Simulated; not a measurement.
**H2O: relaxing cell and atoms**

Wanted: the geometry at rest of H2O (a database structure at a slightly changed volume), relaxing cell and atoms, and its electronic structure there.

Computed, not measured: unnamed code, DFT, r2SCAN, no spin polarisation, plane waves, PAW.

### 1 The structure

It takes space group Cmc2_1 (No. 36, orthorhombic). Conventional cell: a = 4.495 Å, b = 7.786 Å, c = 7.317 Å, α = 90.00°, β = 90.00°, γ = 90.00°. O (site symmetry m) has 2 H at 0.97 to 1.05 Å as nearest neighbours. O (site symmetry m) has 2 H at 0.95 Å as nearest neighbours. H (site symmetry m) is surrounded by 1 O at 0.97 Å. H (site symmetry m) is surrounded by 1 O at 1.05 Å. H (site symmetry 1) is surrounded by 1 O at 0.95 Å.

Its coordinates follow in the input file.

It starts from an earlier solution of the starting cell (checkpoint.read).

### 2 The relaxation

The input, input.yaml:

```yaml
crystal:
  lattice:
    - [4.495254, 0.0, 0.0]
    - [2.247627, -3.893144, 0.0]
    - [0.0, 0.0, -7.317181]
  atoms:
    - { symbol: O, position: [0.6648, 0.6704, 0.9369] }
    - { symbol: O, position: [0.3352, 0.3296, 0.4369] }
    - { symbol: O, position: [0.3255, 0.349, 0.0631] }
    - { symbol: O, position: [0.6745, 0.651, 0.5631] }
    - { symbol: H, position: [0.6636, 0.6728, 0.8037] }
    - { symbol: H, position: [0.3364, 0.3272, 0.3037] }
    - { symbol: H, position: [0.5363, 0.9274, 0.9817] }
    - { symbol: H, position: [0.4637, 0.0726, 0.4817] }
    - { symbol: H, position: [0.4514, 0.4504, 0.0183] }
    - { symbol: H, position: [0.5486, 0.5496, 0.5183] }
    - { symbol: H, position: [0.0982, 0.4504, 0.0183] }
    - { symbol: H, position: [0.9018, 0.5496, 0.5183] }
  symmetry: { tolerance: 0.0003 }
kpoints:
  mp_grid: { grid: [5, 5, 3], shift: [0, 0, 0] }
magnetization:
  spin_polarized: false
scf:
  occupations: { method: fermi_dirac }
  lower_state_search: "off"
hamiltonian:
  pseudopotentials: { kind: paw }
  xc: r2scan
basis:
  ecutwfc: 500
  fft_grid_basis: typed
relax:
  max_steps: 40
  cell: { p_target: 0.0 }
  f_tol: 0.03
output:
  forces: true
  stress: true
  eigenvalues: true
  bader: false
  populations: true
  elf: true
  write_potential: true
  volumetric_format: npy
  dos:
    e_range: [-12, 8]
    de: 0.05
    projected: { site_lists: { H: [H], O: [O] } }
  write_density: true
checkpoint:
  read: saved_state
```

Run with:

```bash
$ dft run input.yaml --threads 2 --pin off --max-ram 3584MiB --backend cpu --events-out ev --progress --plain --runs-dir out
```

Before running it: what results should come out? Wanted: moves; energy gained; largest move; cell; volume; pressure at the end; gap; least direct gap.

As calculated:

```
                                      quantity                                                                      value
                                         moves                                                                          6
                                 energy gained                                                              33.8 meV/atom
                                  largest move                                                                 0.06 Å (H)
          space group (0.01 Å), before / after                                                            Cmc2_1 / Cmc2_1
                                          cell  a = 4.405 Å, b = 4.432 Å, c = 7.175 Å, α = 90.00°, β = 90.00°, γ = 60.20°
                                        volume                                                     10.13 Å³/atom (-5.1 %)
                           pressure at the end                                                                   0.00 GPa
formation energy (elements from separate runs)                                                              -1.04 eV/atom
                                    gap (mesh)                                                          6.18 eV, indirect
                              least direct gap                                                                    6.35 eV
```

What this shows: The volume shrank by 5.1 %, and the largest move of an atom is 0.06 Å apart from the change of the cell; the energy fell by 33.8 meV per atom. The run held to 4 symmetry operations, so a lower structure without them is not ruled out. There is a gap of 6.18 eV, with the least direct gap at 6.35 eV; within 0.7 eV of the edges the states project mainly on O p (99 %) below and H s (60 %) and O s (22 %) above. A semilocal functional usually gives too small a gap. Set against separate runs on the elements (O2 molecule, H2 molecule), it forms at -1.04 eV per atom, so it holds against falling apart into elements.

Run time: the run behind this (12 atoms in its input) took 73 s of wall time on 2 threads of Arm Neoverse V1. The host was shared with other jobs. The program was a development build.
